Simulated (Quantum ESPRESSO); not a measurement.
A run of Quantum ESPRESSO 7.5 is set up as follows.

run.py

```python
import numpy as np
from ase.calculators.espresso import Espresso, EspressoProfile
from ase.io import read

atoms = read('POSCAR')
atoms.set_initial_magnetic_moments([1.0, 2.0])

input_data = {
    'control': {'calculation': 'scf', 'prefix': 'pwscf', 'outdir': './tmp', 'tprnfor': True, 'tstress': True, 'disk_io': 'nowf'},
    'system': {'ecutwfc': 60.0, 'ecutrho': 440.0, 'nbnd': 25, 'occupations': 'smearing', 'smearing': 'fd', 'degauss': 0.00367493, 'nspin': 2},
    'electrons': {'conv_thr': 4e-10, 'electron_maxstep': 120, 'mixing_beta': 0.3},
}
pseudopotentials = {'Ru': 'Ru_ONCV_PBE-1.0.oncvpsp.upf', 'V': 'v_pbe_v1.4.uspp.F.UPF'}
profile = EspressoProfile(command='mpirun -n 2 pw.x -nk 2', pseudo_dir='pseudo')
dft = Espresso(profile=profile, input_data=input_data, pseudopotentials=pseudopotentials, kpts=(9, 9, 9), koffset=(0, 0, 0))
atoms.calc = dft

print(f'energy {atoms.get_potential_energy():.8f} eV')
print('forces (eV/A)')
print(np.round(atoms.get_forces(), 6))
print('stress (eV/A^3, Voigt)')
print(np.round(atoms.get_stress(), 8))
print(f'Fermi level {dft.get_fermi_level():.4f} eV')
```

File POSCAR:

```
VRu
1.0
    2.9440000000      0.0000000000      0.0000000000
    0.0000000000      2.9440000000      0.0000000000
    0.0000000000      0.0000000000      3.1260000000
Ru V
1 1
Direct
    0.0000000000      0.0000000000      0.0000000000
    0.5000000000      0.5000000000      0.5000000000
```

Potentials or basis: SSSP 1.3 efficiency PBE.

Command:

```sh
$ OMP_NUM_THREADS=1 python run.py
```

(1) Predict the net moment.

(2) Predict the pressure.

(3) Estimate the band gap on the k mesh.

(4) Predict the absolute moment.

## Answers

(1) 0.50 μB per cell.

(2) 0.9 GPa.

(3) none (metal or under the smearing width).

(4) 0.54 μB per cell.

Run time: the PBE single point behind this (2 atoms in its input) took 57 s of wall time on 2 MPI ranks of Arm Neoverse V2. The host was shared with other jobs.
